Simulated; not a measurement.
Take a crystal in which Cs has been replaced by Li on all its sites, with the cell rescaled by a rough guess (in some cases also distorted within its space group) and nothing relaxed:

```yaml
crystal:
  lattice:
    - [3.33409, 0.00000, 0.00000]
    - [0.00000, 3.33409, 0.00000]
    - [0.00000, 0.00000, 3.33409]
  atoms:
    - { symbol: Li, position: [0.00000, 0.00000, 0.00000] }
    - { symbol: Br, position: [0.50000, 0.50000, 0.50000] }
```

Method: DFT PBE, scalar-relativistic, plane waves, PAW.

Settings: cutoff 420 eV, Γ-centred mesh 8×8×8 on the computed 2-atom cell, Gaussian smearing of 0.02 eV; no spin polarisation.

(1) What pressure does the cell carry?

(2) Is it a metal on this mesh?

(3) What is its energy against the elements in their standard states?

Results:

(1) The pressure is 6.2 GPa (positive in compression), so the cell would expand.

(2) No: the gap is 3.51 eV, the least direct gap 3.54 eV.

(3) -1.219 eV/atom at this unrelaxed geometry, with the elements in the same functional.

This CsCl-type form isn't the usual stable structure of the compound.

Cost: 3 timed runs behind this took 1.4 to 11 s of wall time each, on one thread (processor not recorded). Among them: PBE single point, 1.4 s. The program was a development build.
